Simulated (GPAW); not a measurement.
# SnS2 (Berndtite-2T) (P-3m1) in GPAW: notebook

One crystal, SnS2 (Berndtite-2T), is run at these levels: PBE; tasks: single point.

Program: GPAW 26.7.0. These are calculated values, not measurements. Logs are shortened: lines on timing, memory, paths and dates and some standing lists are left out, and cuts for length are marked. The log counts tension as positive stress, the text compression.

**1. The crystal as given**

It takes space group P-3m1 (No. 164, trigonal). Conventional cell: a = 3.639 Å, b = 3.639 Å, c = 5.868 Å, α = 90.00°, β = 90.00°, γ = 120.00°. Sn (site symmetry -3m) is surrounded by 6 S at 2.56 Å. S (site symmetry 3m) is surrounded by 3 Sn at 2.56 Å.

**2. Single point, PBE**

run.py reads:

```python
from ase.dft.bandgap import bandgap
from ase.io import read, write
from ase.units import GPa
from gpaw import GPAW, PW

atoms = read('SnS2.xyz')

calc = GPAW(mode=PW(600),
            xc='PBE',
            kpts={'size': (8, 8, 5), 'gamma': True},
            occupations={'name': 'methfessel-paxton', 'order': 0, 'width': 0.028999999999999998},
            nbands=24,
            convergence={'density': 1e-05, 'energy': 1e-05},
            maxiter=150,
            txt='gpaw.txt')
atoms.calc = calc
energy = atoms.get_potential_energy()
forces = atoms.get_forces()
stress = atoms.get_stress()
calc.write('gs.gpw')
write('result.traj', atoms)
print(f'Energy: {energy:.6f} eV')
print('Forces (eV/A):')
print(forces.round(4))
print('Stress (GPa):', (stress / GPa).round(3))
print('Fermi level:', round(calc.get_fermi_level(), 4), 'eV')
print(f'Gap: {bandgap(calc)[0]:.4f} eV, direct: {bandgap(calc, direct=True)[0]:.4f} eV')
```

SnS2.xyz reads:

```xyz
3
Lattice="3.6390000000 0.0000000000 0.0000000000 -1.8195000000 3.1514664444 0.0000000000 0.0000000000 0.0000000000 5.8680000000" Properties=species:S:1:pos:R:3 pbc="T T T"
Sn     0.0000000000      0.0000000000      0.0000000000
S      1.8195000002      1.0504888147      4.4010000000
S     -0.0000000002      2.1009776297      1.4670000000
```

Potentials or basis: GPAW PAW data sets (gpaw-data 1.2.1), pw.

The run is started by

```
> OMP_NUM_THREADS=1 python run.py
```

gpaw.txt:

```text
__  _  _
 | _ |_)|_||  |
 |__||  | ||/\| - 26.7.0

Input parameters:
  mode=PW(ecut=600.0),
  convergence={'density': 1e-05, 'energy': 1e-05},
  kpts=MonkhorstPack(size=(8, 8, 5), gamma=True),
  maxiter=150,
  nbands=24,
  occupations=Occupations(name='methfessel-paxton', order=0, width=0.028999999999999998),
  xc=XC(name='PBE')

Diagonalizing LCAO Hamiltonian
Converting LCAO to pw mode

            S

         S

       Sn

Atoms  # Å, Bohr magnetons
|   | symbol |         x |        y |        z |    initial magnetic moments |
|---|--------|-----------|----------|----------|-----------------------------|
| 0 |     Sn |  0.000000 | 0.000000 | 0.000000 | ( 0.0000,  0.0000,  0.0000) |
| 1 |      S |  1.819500 | 1.050489 | 4.401000 | ( 0.0000,  0.0000,  0.0000) |
| 2 |      S | -0.000000 | 2.100978 | 1.467000 | ( 0.0000,  0.0000,  0.0000) |

Unit cell  # Å
| periodic |         x |        y |        z |  lengths |     angles |
|----------|-----------|----------|----------|----------|------------|
|      yes |  3.639000 | 0.000000 | 0.000000 | 3.639000 |  90.000000 |
|      yes | -1.819500 | 3.151466 | 0.000000 | 3.639000 |  90.000000 |
|      yes |  0.000000 | 0.000000 | 5.868000 | 5.868000 | 120.000000 |

Number of symmetries: 12
Symmetry operations  # r_c * U_cc + t_c -> r_c
|    | kind |            matrix            |
|----|------|------------------------------|
|  0 |  σ   |  1, 1, 0,  0,-1, 0,  0, 0, 1 |
|  1 |  S6  |  1, 1, 0, -1, 0, 0,  0, 0,-1 |
|  2 |  E   |  1, 0, 0,  0, 1, 0,  0, 0, 1 |
|  3 |  C2  |  1, 0, 0, -1,-1, 0,  0, 0,-1 |
|  4 |  C2  |  0, 1, 0,  1, 0, 0,  0, 0,-1 |
|  5 |  C3  |  0, 1, 0, -1,-1, 0,  0, 0, 1 |
|  6 |  S6  |  0,-1, 0,  1, 1, 0,  0, 0,-1 |
|  7 |  σ   |  0,-1, 0, -1, 0, 0,  0, 0, 1 |
|  8 |  σ   | -1, 0, 0,  1, 1, 0,  0, 0, 1 |
|  9 |  i   | -1, 0, 0,  0,-1, 0,  0, 0,-1 |
| 10 |  C3  | -1,-1, 0,  1, 0, 0,  0, 0, 1 |
| 11 |  C2  | -1,-1, 0,  0, 1, 0,  0, 0,-1 |

BZ-sampling:
  Number of BZ points: 320
  Number of IBZ points: 40

  Monkhorst-Pack size: [8, 8, 5]
  Monkhorst-Pack shift: [0.0625, 0.0625, 0.0]

K-points  # in reciprocal-cell coordinates
|     |                                coordinates |     weight |
|-----|--------------------------------------------|------------|
|   0 | (  0.00000000,   0.00000000,   0.00000000) | 0.00312500 |
|   1 | (  0.00000000,   0.00000000,   0.20000000) | 0.00625000 |
|   2 | (  0.00000000,   0.00000000,   0.40000000) | 0.00625000 |
|   3 | (  0.12500000,   0.00000000,  -0.40000000) | 0.01875000 |
|   4 | (  0.12500000,   0.00000000,  -0.20000000) | 0.01875000 |
|   5 | (  0.12500000,   0.00000000,   0.00000000) | 0.01875000 |
|   6 | (  0.12500000,   0.00000000,   0.20000000) | 0.01875000 |
|   7 | (  0.12500000,   0.00000000,   0.40000000) | 0.01875000 |
|   8 | (  0.25000000,  -0.12500000,   0.00000000) | 0.01875000 |
|   9 | (  0.25000000,  -0.12500000,   0.20000000) | 0.03750000 |
| ... |                                            |            |
|  39 | (  0.50000000,   0.50000000,   0.40000000) | 0.01875000 |

Plane wave coefficients: 2297
Cutoff: 600.0 eV

Spin-components: 1 (collinear spins)
Bands:           24
Projectors:      16
Spin-degeneracy: 2
Datatype:        complex128

Parallelization:
  kpt:    1
  domain: 1
  band:   1

Density:
  Valence electrons: 26.0
  Components: 1
  Grid points: [21 21 35]
  Charge: 0.0  # |e|

Potential:
  Grid points: [21 21 35]

species:
  Sn:
    name:    Tin
    Z:       50.0
    valence: 14
    core:    36
    charge:  0.0  # [|e|]
    compensation charges:
      type: gauss
      rc: 0.38  # [Å]
      lmax: 2
    cutoffs:
      filter: 2.23  # [Å]
      core: 2.35  # [Å]
    projectors
    | kind |    occ | energy [eV] | rcut [Å] |
    |------|--------|-------------|----------|
    |   5s |  2.000 |     -10.538 |    1.201 |
    |   5p |  2.000 |      -3.696 |    1.270 |
    |   4d | 10.000 |     -25.845 |    1.185 |
    |    s |        |      16.674 |    1.201 |
    |    p |        |      23.515 |    1.270 |
    |    d |        |       1.367 |    1.185 |

    Using partial waves for Sn as LCAO basis

  S:
    name:    Sulfur
    Z:       16.0
    valence: 6
    core:    10
    charge:  0.0  # [|e|]
    compensation charges:
      type: gauss
      rc: 0.24  # [Å]
      lmax: 2
    cutoffs:
      filter: 1.77  # [Å]
      core: 1.66  # [Å]
    projectors
    | kind |    occ | energy [eV] | rcut [Å] |
    |------|--------|-------------|----------|
    |   3s |  2.000 |     -17.254 |    0.974 |
    |   3p |  4.000 |      -7.008 |    0.979 |
    |    s |        |       9.957 |    0.974 |
    |    p |        |      20.203 |    0.979 |
    |    d |        |       0.000 |    0.900 |

    Using partial waves for S as LCAO basis

Reference energy: -189725.933102  # eV

eigensolver:
  PPCG
  Converge bands: occupied
  niter=2

density mixing:
  MSR1-Mixer
  Pratt-step length: 0.05
  Maximum mixing coefficient: 0.75
  Old densities: 10
  SVD Regularization: 0.005
  Good broyden scale: 1.0
  Trust region scale: 1.0
  Backstep threshold: 4.0
  History deletion threshold: 6.0
  Fourier metric: weight=20.0, sigma=0.015

occupation numbers:
  Methfessel-Paxton:
    width: 0.0290  # eV
    order: 0

poisson solver:
  ecut: 4800.0  # eV

xc functional:
  name: PBE with 2 nearest neighbor stencil

convergence criteria:
- Maximum integral of absolute [dens]ity change: 1e-05 electrons / valence electron
- Maximum [total energy] change in last 3 cyles: 1e-05 eV / valence electron
- Maximum integral of absolute [eigenst]ate change: 4e-08 eV^2 / valence electron
maximum number of iterations: 150

SCF iterations
|iter     | |      energy | eigst |  dens |
|---------|-|-------------|-------|-------|
|iter:   1| |  -13.790243 | +0.13 |       |
|iter:   2| |  -13.699134 | -1.77 | -1.14 |
|iter:   3| |  -13.377125 | -1.61 | -1.18 |
|iter:   4| |  -13.345128 | -2.46 | -1.63 |
|iter:   5| |  -13.344951 | -3.93 | -2.02 |
|iter:   6| |  -13.344842 | -3.99 | -2.33 |
|iter:   7| |  -13.344851c| -5.67 | -3.37 |
|iter:   8| |  -13.344853c| -6.78 | -3.90 |
|iter:   9| |  -13.344853c| -7.85c| -4.52 |
|iter:  10| |  -13.344853c| -8.46c| -5.38c|

Converged in 10 steps
Energy contributions relative to reference atoms: (reference = -189725.933102)

Energy contributions:
  Kinetic:          24.188515
  Coulomb:         -21.863945
  Zero:              0.110568
  External:          0.000000
  Xc:              -15.779990
  Entropy:          -0.000000
  Spinorbit:         0.000000
  ----------------------------
  Free energy:     -13.344853
  Extrapolated:    -13.344853

dipole moment: (-6.043354, -10.467395, -19.490189)  # |e|*Ang

Fermi level: 5.506
Eigenvalues  # (at kpt = [0.000, 0.000, 0.000])
| band index |      eig [eV] | occ [0-2] |
|------------|---------------|-----------|
|          0 |       -16.175 |     2.000 |
|        ... |               |           |
|          5 |        -9.093 |     2.000 |
|          6 |        -7.010 |     2.000 |
|          7 |        -0.872 |     2.000 |
|          8 |         4.124 |     2.000 |
|          9 |         4.124 |     2.000 |
|         10 |         4.407 |     2.000 |
[... 8 lines left out ...]
|         19 |        14.252 |     0.000 |
|         20 |        15.475 |     0.000 |
|        ... |               |           |
|         23 |        16.431 |     0.000 |

Gap: 1.474 eV
Transition (v -> c):
  (s=0, k=0, n=12, [0.00, 0.00, 0.00]) -> (s=0, k=39, n=13, [0.50, 0.50, 0.40])
Direct/indirect transitions are different
Direct gap: 1.959 eV
Transition at: (s=0, k=38, n=12, [0.50, 0.50, 0.20])

Forces  # eV/Ang
|        x |       y |        z |
|----------|---------|----------|
|  0.00000 | 0.00000 |  0.00000 |  # Sn   0
| -0.00000 | 0.00000 | -0.21634 |  # S    1
|  0.00000 | 0.00000 |  0.21634 |  # S    2

Stress tensor  # eV/Ang^3
|         x |         y |         z |
|-----------|-----------|-----------|
| -0.025569 |  0.000000 |  0.000000 |
|  0.000000 | -0.025569 | -0.000000 |
|  0.000000 | -0.000000 | -0.023442 |

# Writing to gs.gpw (mode='')
```

Run time: 36 s. Hardware: 1 thread of Arm Neoverse V2, shared host; peak memory 0.2 GiB.

What came out:

```yaml
Free_energy: -13.3449 eV
Pressure: 4.0 GPa
Largest_force: 0.216 eV/Å
Band_gap_on_the_k_mesh: 1.47 eV, indirect (least direct gap 1.96 eV)
```

Forces in eV/Å, atoms in the order of the input:
```
Sn   0.000  0.000  0.000
S    0.000  0.000 -0.216
S    0.000  0.000  0.216
```

Levels at points of the mesh, in eV from the valence-band top:
| k point | band 9 | band 10 | band 11 | band 12 | band 13 | band 14 | band 15 | band 16 | band 17 | band 18 |
| --- | --- | --- | --- | --- | --- | --- | --- | --- | --- | --- |
| (0.00, 0.00, 0.00) | -0.66 | -0.66 | -0.38 | -0.38 | 0.00 | 1.98 | 3.64 | 5.43 | 5.43 | 8.90 |
| (0.50, 0.50, 0.00) | -4.41 | -2.76 | -2.58 | -1.05 | -0.30 | 1.73 | 4.47 | 5.92 | 6.12 | 7.62 |

Caveat: spin-orbit coupling is left out, which moves the levels of the heavy elements; an odd mesh through Γ misses points on the zone boundary, where band edges often lie; this functional lacks dispersion, which binds the layers, so the pressure and a relaxed spacing across them are unreliable.

**3. Single point, PBE**

Edit run.py of step 2 so:

```diff
@@ -1,3 +1,4 @@
+from ase import Atoms
 from ase.dft.bandgap import bandgap
-from ase.io import read, write
+from ase.io import write
 from ase.units import GPa
@@ -5,3 +6,10 @@
 
-atoms = read('SnS2.xyz')
+atoms = Atoms(['Sn', 'S', 'S'],
+              cell=[[3.639, 0.0, 0.0],
+                    [-1.8195, 3.1514664444, 0.0],
+                    [0.0, 0.0, 5.868]],
+              scaled_positions=[[0.0, 0.0, 0.0],
+                                [0.6666666667, 0.3333333333, 0.75],
+                                [0.3333333333, 0.6666666667, 0.25]],
+              pbc=True)
 
@@ -10,3 +18,3 @@
             kpts={'size': (8, 8, 5), 'gamma': True},
-            occupations={'name': 'methfessel-paxton', 'order': 0, 'width': 0.028999999999999998},
+            occupations={'name': 'methfessel-paxton', 'order': 0, 'width': 0.03},
             nbands=24,
```

Potentials or basis: GPAW PAW data sets (gpaw-data 1.2.1), pw.

The run is started by

```
> OMP_NUM_THREADS=1 python run.py
```

gpaw.txt:

```text
__  _  _
 | _ |_)|_||  |
 |__||  | ||/\| - 26.7.0

Input parameters:
  mode=PW(ecut=600.0),
  convergence={'density': 1e-05, 'energy': 1e-05},
  kpts=MonkhorstPack(size=(8, 8, 5), gamma=True),
  maxiter=150,
  nbands=24,
  occupations=Occupations(name='methfessel-paxton', order=0, width=0.03),
  xc=XC(name='PBE')

Diagonalizing LCAO Hamiltonian
Converting LCAO to pw mode

            S

         S

       Sn

Atoms  # Å, Bohr magnetons
|   | symbol |         x |        y |        z |    initial magnetic moments |
|---|--------|-----------|----------|----------|-----------------------------|
| 0 |     Sn |  0.000000 | 0.000000 | 0.000000 | ( 0.0000,  0.0000,  0.0000) |
| 1 |      S |  1.819500 | 1.050489 | 4.401000 | ( 0.0000,  0.0000,  0.0000) |
| 2 |      S | -0.000000 | 2.100978 | 1.467000 | ( 0.0000,  0.0000,  0.0000) |

Unit cell  # Å
| periodic |         x |        y |        z |  lengths |     angles |
|----------|-----------|----------|----------|----------|------------|
|      yes |  3.639000 | 0.000000 | 0.000000 | 3.639000 |  90.000000 |
|      yes | -1.819500 | 3.151466 | 0.000000 | 3.639000 |  90.000000 |
|      yes |  0.000000 | 0.000000 | 5.868000 | 5.868000 | 120.000000 |

Number of symmetries: 12
Symmetry operations  # r_c * U_cc + t_c -> r_c
|    | kind |            matrix            |
|----|------|------------------------------|
|  0 |  σ   |  1, 1, 0,  0,-1, 0,  0, 0, 1 |
|  1 |  S6  |  1, 1, 0, -1, 0, 0,  0, 0,-1 |
|  2 |  E   |  1, 0, 0,  0, 1, 0,  0, 0, 1 |
|  3 |  C2  |  1, 0, 0, -1,-1, 0,  0, 0,-1 |
[... 143 lines left out ...]
|---------|-|-------------|-------|-------|
|iter:   1| |  -13.790243 | +0.13 |       |
|iter:   2| |  -13.699134 | -1.77 | -1.14 |
|iter:   3| |  -13.377125 | -1.61 | -1.18 |
|iter:   4| |  -13.345128 | -2.46 | -1.63 |
|iter:   5| |  -13.344951 | -3.93 | -2.02 |
|iter:   6| |  -13.344842 | -3.99 | -2.33 |
|iter:   7| |  -13.344851c| -5.67 | -3.37 |
|iter:   8| |  -13.344853c| -6.78 | -3.90 |
|iter:   9| |  -13.344853c| -7.85c| -4.52 |
|iter:  10| |  -13.344853c| -8.46c| -5.38c|

Converged in 10 steps
Energy contributions relative to reference atoms: (reference = -189725.933102)

Energy contributions:
  Kinetic:          24.188515
  Coulomb:         -21.863945
  Zero:              0.110568
  External:          0.000000
  Xc:              -15.779990
  Entropy:          -0.000000
  Spinorbit:         0.000000
  ----------------------------
  Free energy:     -13.344853
  Extrapolated:    -13.344853

dipole moment: (-6.043354, -10.467395, -19.490189)  # |e|*Ang

Fermi level: 5.506
Eigenvalues  # (at kpt = [0.000, 0.000, 0.000])
| band index |      eig [eV] | occ [0-2] |
|------------|---------------|-----------|
|          0 |       -16.175 |     2.000 |
|        ... |               |           |
|          5 |        -9.093 |     2.000 |
|          6 |        -7.010 |     2.000 |
|          7 |        -0.872 |     2.000 |
|          8 |         4.124 |     2.000 |
|          9 |         4.124 |     2.000 |
|         10 |         4.407 |     2.000 |
[... 8 lines left out ...]
|         19 |        14.252 |     0.000 |
|         20 |        15.475 |     0.000 |
|        ... |               |           |
|         23 |        16.431 |     0.000 |

Gap: 1.474 eV
Transition (v -> c):
  (s=0, k=0, n=12, [0.00, 0.00, 0.00]) -> (s=0, k=39, n=13, [0.50, 0.50, 0.40])
Direct/indirect transitions are different
Direct gap: 1.959 eV
Transition at: (s=0, k=38, n=12, [0.50, 0.50, 0.20])

Forces  # eV/Ang
|        x |        y |        z |
|----------|----------|----------|
|  0.00000 |  0.00000 |  0.00000 |  # Sn   0
| -0.00000 | -0.00000 | -0.21634 |  # S    1
|  0.00000 |  0.00000 |  0.21634 |  # S    2

Stress tensor  # eV/Ang^3
|         x |         y |         z |
|-----------|-----------|-----------|
| -0.025569 |  0.000000 |  0.000000 |
|  0.000000 | -0.025569 | -0.000000 |
|  0.000000 | -0.000000 | -0.023442 |

# Writing to gs.gpw (mode='')
```

It took 36 s on 1 thread of Arm Neoverse V2, shared host; peak memory 0.2 GiB.

Results:

| Item | Value |
| --- | --- |
| Free energy | -13.3449 eV |
| Pressure | 4.0 GPa |
| Largest force | 0.216 eV/Å |
| Band gap on the k mesh | 1.47 eV, indirect (least direct gap 1.96 eV) |

Forces on the atoms (eV/Å):
```
Sn   0.000  0.000  0.000
S    0.000  0.000 -0.216
S    0.000  0.000  0.216
```

Stress tensor (GPa, compression positive):
```
4.10 0.00 0.00
0.00 4.10 0.00
0.00 0.00 3.76
```

Caveat: spin-orbit coupling is left out, which moves the levels of the heavy elements; an odd mesh through Γ misses points on the zone boundary, where band edges often lie; this functional lacks dispersion, which binds the layers, so the pressure and a relaxed spacing across them are unreliable.
